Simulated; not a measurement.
**CuCl2: the effect of strain**

CuCl2:

```xyz
3
Lattice="-2.1647 2.1647 6.8599 2.1647 -2.1647 6.8599 2.1647 2.1647 -6.8599" Properties=species:S:1:pos:R:3 pbc="T T T"
Cu    0.0000    0.0000    0.0000
Cl    2.1647    0.0000    0.0000
Cl    0.0000    2.1647    0.0000
```

Measurements of this composition are mostly on another form, of space group No. 12.

Alike in all runs:

- Program: an electronic-structure code
- Task: single point
- Functional: PBEsol
- Potentials or basis: built-in PAW
- Cutoff: 420 eV (not typed: the program's choice for these potentials)
- k mesh: 7 × 7 × 7
- Occupations: fermi-dirac, width 0.05 eV
- Spin: no spin polarisation
- Kind of strain: biaxial

```csv
strain,pressure (GPa)
-0.04,2.5
-0.02,0.6
-0.01,?
0,-0.9
0.01,-1.5
0.02,-2.0
0.04,-2.8
```

**Question.** What does the run with strain -0.01 give?

**Answer.** Pressure -0.2 GPa.

Worked out: A parabola through the other rows of the pressure, of slope -75.3 GPa per unit of strain there, gives -0.2 GPa, against the run's -0.2.

Caveats: an odd number of electrons without spin polarisation forces a metal; a magnetic or distorted state may lie lower; the run has no spin polarisation; the PAW data sets come from PBE, with cores solved anew for the run's functional, which leaves a small shift of forces and pressure.

Time and hardware: 7 timed runs behind this (PBEsol single point; inputs of 3 atoms) needed 5.6 to 10 s of wall time each (median 6.5 s), on 2 threads of Intel Xeon at 2.5 GHz (Skylake/Cascade Lake). Launch command: `dft run input.yaml --threads 2 --pin off --max-ram 5632MiB --backend cpu --events-out ev --progress --plain --runs-dir out`. The hosts were shared, and the program was a development build.
